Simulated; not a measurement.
**Sr2NCl: a single-point run**

The task is a single-point run on Sr2NCl. The structure is shown as the input types it.

Method: density functional or hybrid calculation with the settings of its input, plane waves (as first typed).

3 further runs of the same task are left out: 1 for a known fault of the program, 2 that didn't finish.

**1. Starting point**

Symmetry: R-3m, No. 166, trigonal system. Conventional cell: a = 3.889 Å, b = 3.889 Å, c = 21.102 Å, α = 90.00°, β = 90.00°, γ = 120.00°. Sr (site symmetry 3m) is surrounded by 3 N at 2.61 Å and 3 Cl at 3.13 Å. Around N (site symmetry -3m) lie 6 Sr at 2.61 Å. Around Cl (site symmetry -3m) lie 6 Sr at 3.13 Å.

Coordinates:

```cif
data_structure
_symmetry_space_group_name_H-M 'R-3m:H'
_symmetry_Int_Tables_number 166
_cell_length_a 3.8885
_cell_length_b 3.8885
_cell_length_c 21.1018
_cell_angle_alpha 90.000
_cell_angle_beta 90.000
_cell_angle_gamma 120.000
_cell_volume 276.32
loop_
_atom_site_label
_atom_site_type_symbol
_atom_site_symmetry_multiplicity
_atom_site_Wyckoff_symbol
_atom_site_fract_x
_atom_site_fract_y
_atom_site_fract_z
_atom_site_occupancy
Sr1 Sr 6 c 0.33333 0.66667 0.89687 1
N1 N 3 b 0.66667 0.33333 0.83333 1
Cl1 Cl 3 a 0.00000 0.00000 0.00000 1
```

**2. Running it**

input.yaml

```yaml
crystal:
  lattice:
    - [1.9442560885, 1.1225167761, 7.0339265002]
    - [-1.9442560885, 1.1225167761, 7.0339265002]
    - [0.0, -2.2450335522, 7.0339265002]
  atoms:
    - { symbol: Sr, position: [0.2301990055, 0.2301990055, 0.2301990055] }
    - { symbol: Sr, position: [0.7698009945, 0.7698009945, 0.7698009945] }
    - { symbol: "N", position: [0.5, 0.5, 0.5] }
    - { symbol: Cl, position: [0.0, 0.0, 0.0] }
kpoints:
  mp_grid: { grid: [6, 6, 6] }
hamiltonian:
  xc: r2scan
scf:
  occupations: { method: fixed }
  n_extra_bands: 5
  convergence: { dr2_threshold: 1.0 }
  max_iter: 69
output:
  forces: true
  stress: true
  eigenvalues: true
```

Run with:

```bash
> dft run input.yaml --threads 4 --pin off --max-ram 3686MiB --backend cpu --events-out ev --progress --plain --runs-dir out
```

Q: Will this input give a usable result? If not, why, and what should change?

The run converged and reported no error, with warnings (force scf threshold loose, stress scf threshold loose). Its log warns: «scf.convergence.dr2_threshold = 1e0 eV is looser than this run's default, which is 1e-7 eV or tighter. The error in the forces grows as the threshold's square root ...»

The threshold asked is loose, but the program put off the close and ended at dr2 = 5.9e-7, so little accuracy was lost here.

To check: delete scf.convergence.dr2_threshold (the default then holds).

Of two timed runs behind this (inputs of 4 atoms), the shorter took 5.9 s of wall time and the longer 6 s, on 4 threads (processor not recorded). For example: r2SCAN single point, 6 s. The program was a development build.
